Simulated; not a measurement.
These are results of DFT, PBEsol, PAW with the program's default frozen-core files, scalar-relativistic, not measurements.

Each compound is held at the geometry listed; prototypes and MP cells needn't be known phases (conventional cell, sites, settings):

TlBiTe2: R-3m, a = 4.55 Å, b = 4.55 Å, c = 23.89 Å, α = 90.00°, β = 90.00°, γ = 120.00°; Tl 3b (0.667 0.333 0.833), Bi 3a (0.000 0.000 0.000), Te 6c (0.000 0.000 0.741); MP-relaxed cell mp-27438; 8×8×8 k mesh, smearing 0.03 eV, no spin
CdTe: P3_121, a = 4.62 Å, b = 4.62 Å, c = 10.50 Å, α = 90.00°, β = 90.00°, γ = 120.00°; Cd 3a (0.000 0.494 0.667), Te 3b (0.000 0.497 0.167); MP-relaxed cell mp-1492; 9×9×4 k mesh, smearing 0.03 eV, no spin
HgTe: F-43m, a = 6.45 Å, b = 6.45 Å, c = 6.45 Å, α = 90.00°, β = 90.00°, γ = 90.00°; Hg 4a (0.000 0.000 0.000), Te 4c (0.250 0.250 0.250); COD 1539232, reported; 9×9×9 k mesh, smearing 0.05 eV, no spin
TePt: R-3m, a = 3.97 Å, b = 3.97 Å, c = 20.77 Å, α = 90.00°, β = 90.00°, γ = 120.00°; Te 6c (0.000 0.000 0.905), Pt 6c (0.667 0.333 0.964); MP-relaxed cell mp-11693; 10×10×10 k mesh, smearing 0.08 eV, no spin

Semilocal functionals give too small gaps and can close them; gaps under 0.4 eV may also close off the mesh.

No spin–orbit coupling, which matters for the heavy atoms here.

The table gives the Bader charge on Te.

```csv
compound,charge,gap
TlBiTe2 (R-3m),-0.57 e,0.37 eV
CdTe (P3_121),-0.50 e,none
HgTe (F-43m),-0.07 e,none
TePt (R-3m),+0.40 e,none
```

Cost: 4 timed runs behind this (inputs of 2 to 6 atoms) took 28 to 78 s of wall time each, on 1 to 2 threads of Arm Neoverse V1 or Intel Xeon Platinum 8559C (Emerald Rapids), where recorded. Launch command of the longest: `dft run input.yaml --threads 1 --pin off --max-ram 4096MiB --backend cpu --events-out ev --progress --plain --runs-dir out`. Some hosts were shared, so the times are rough. The program was a development build.
